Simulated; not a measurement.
# Nb2O5: a vibration from a frozen displacement

Method: DFT PBEsol, scalar-relativistic, plane waves, PAW. The runs took a 420 eV cutoff, a Γ-centred 8×8×8 mesh and Gaussian smearing (0.05 eV). No spin polarisation. Energies are free energies at this smearing, counted from the undisturbed cell; pressure is positive in compression.

Reference structure (relaxed at this level; it needn't be the usual structure):

```
Nb O
1.0
     6.43409   -1.91020    0.01018
     6.43409    1.91020    0.01018
    -0.05191    0.00000    3.95799
Nb O
2 5
Direct
  0.85338 0.85338 0.93762
  0.14662 0.14662 0.06238
  0.85114 0.85114 0.48675
  0.14886 0.14886 0.51325
  0.00000 0.00000 0.00000
  0.68485 0.68485 0.00376
  0.31515 0.31515 0.99624
```

Every Nb atom is moved by x along the Cartesian unit vector (1.000, 0.000, 0.000); the cell and all other atoms stay fixed. The cell's volume is 97.29 Å³; the moved atoms weigh 185.813 u together and the others 79.995 u. Some rows repeat others by symmetry and weren't run.

```csv
x (Å),ΔE (meV/cell),total force on the moved atoms along the move (eV/Å),pressure (GPa)
-0.2000,498.37,6.1832,4.1074
-0.1750,359.76,4.9368,3.1046
-0.1500,250.05,3.8675,2.2532
-0.1250,165.05,2.9572,1.5466
-0.1000,101.03,2.1861,0.9784
-0.0750,54.77,1.5318,0.5431
-0.0500,23.68,0.9685,0.2359
-0.0250,5.82,0.4682,0.0530
0.0000,0.00,0.0000,-0.0076
0.0250,5.82,-0.4682,0.0530
0.0500,23.68,-0.9685,0.2359
0.0750,54.77,-1.5318,0.5431
0.1000,101.03,-2.1861,0.9784
0.1250,165.05,-2.9572,1.5466
0.1500,250.05,-3.8675,2.2532
0.1750,359.76,-4.9368,3.1046
0.2000,498.37,-6.1832,4.1074
```

Problem. What frequency belongs to this motion?

Solution. The force constant is k = −dF/dx = 18.728 eV/Å², from the parabola through x = -0.0250, 0 and 0.0250. In every cell the moved atoms swing against the rest, so the mass is μ = m₁m₂/(m₁ + m₂) = 55.920 u, and ν̃ = 521.5 cm⁻¹ × √(|k|/μ) = 302 cm⁻¹. The pattern needn't be a normal mode: ν̃² is then a weighted mean of the squared nonzero frequencies at the zone centre of this cell, taken without macroscopic field, so it lies between the lowest and the highest of them.

Problem. How far does the harmonic law reach?

Solution. At x = -0.200 Å, kx²/2 = 374.56 meV against the computed 498.37 meV (+33.1 %): the well stiffens in this direction at large amplitude.

Problem. The pressure changes with x². What does that say about the frequency under compression?

Solution. With E = k(V)x²/2, k ∝ V^(−2γ) and x scaling with the cell as V^(1/3), P − P0 = −∂E/∂V = (2γ − 2/3) ΔE/V. At x = 0.0500 Å, V(P − P0) = 97.29 × 0.24353 / 160.2 eV = 147.88 meV and ΔE = 23.68 meV, so γ = 1/3 + V(P − P0)/(2ΔE) = 3.46. This is the Grüneisen parameter of the motion under uniform scaling of the cell: shrinking the cell evenly by 1 % in volume raises the frequency by about 3.46 %.

Timing: 9 of the runs behind this (PBEsol single point; inputs of 7 atoms) took 13 to 21 s of wall time each (median 14 s), on 2 threads of Intel Xeon 6975P-C (Granite Rapids) or Intel Xeon at 2.7 GHz. Launch command: `dft run input.yaml --threads 2 --pin off --max-ram 5120MiB --backend cpu --events-out ev --progress --plain --runs-dir out`. The hosts were shared, and the program was a development build.
